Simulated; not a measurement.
Starting structure, Ge put at a bridge Si-Si site (Si2W, I4/mmm (No. 139), (0 0 1) face):

```yaml
crystal:
  lattice:
    - [3.20250, 0.00000, 0.00000]
    - [0.00000, 3.20250, 0.00000]
    - [0.00000, 0.00000, 25.49489]
  atoms:
    - { symbol: Si, position: [0.00000, 0.00000, 0.33340] }
    - { symbol: W, position: [0.50000, 0.50000, 0.38414] }
    - { symbol: Si, position: [0.00000, 0.00000, 0.43487] }
    - { symbol: Si, position: [0.50000, 0.50000, 0.48443] }
    - { symbol: W, position: [0.00000, 0.00000, 0.53486] }
    - { symbol: Si, position: [0.50000, 0.50000, 0.58416] }
    - { symbol: Ge, position: [0.00000, 0.50000, 0.65006] }
```

The calculation used DFT PBEsol, scalar-relativistic, plane waves, PAW. Plane waves to 420 eV, a k mesh through Γ of 9×9×1 on the computed 7-atom cell and Gaussian smearing (0.10 eV); no spin polarisation. A dipole correction removes the field between periodic images along c.

Atoms 1, 2, 3 (counted from 1) are held. The cell is fixed. Force threshold 0.03 eV/Å.

Task: Where does it end?

Result: The energy falls by 0.144 eV in 6 steps, to:

```
CELL_PARAMETERS angstrom
3.20250 0.00000 0.00000
0.00000 3.20250 0.00000
0.00000 0.00000 25.49489
ATOMIC_POSITIONS crystal
Si 0.00000 0.00000 0.33340
W 0.50000 0.50000 0.38414
Si 0.00000 0.00000 0.43487
Si 0.50000 0.50000 0.48424
W 0.00000 0.00000 0.53593
Si 0.50000 0.50000 0.58468
Ge 0.00000 0.50000 0.65888
```

The end is the local minimum or symmetric point that this start leads to. The slab is only 6.5 Å thick, so the energy isn't converged with thickness.

Spin–orbit coupling is left out, which can shift energies with elements as heavy as these.

Cost: 1 run of about 3.4 core-minutes, on AMD EPYC 7R43 (Zen 3) (shared hosts).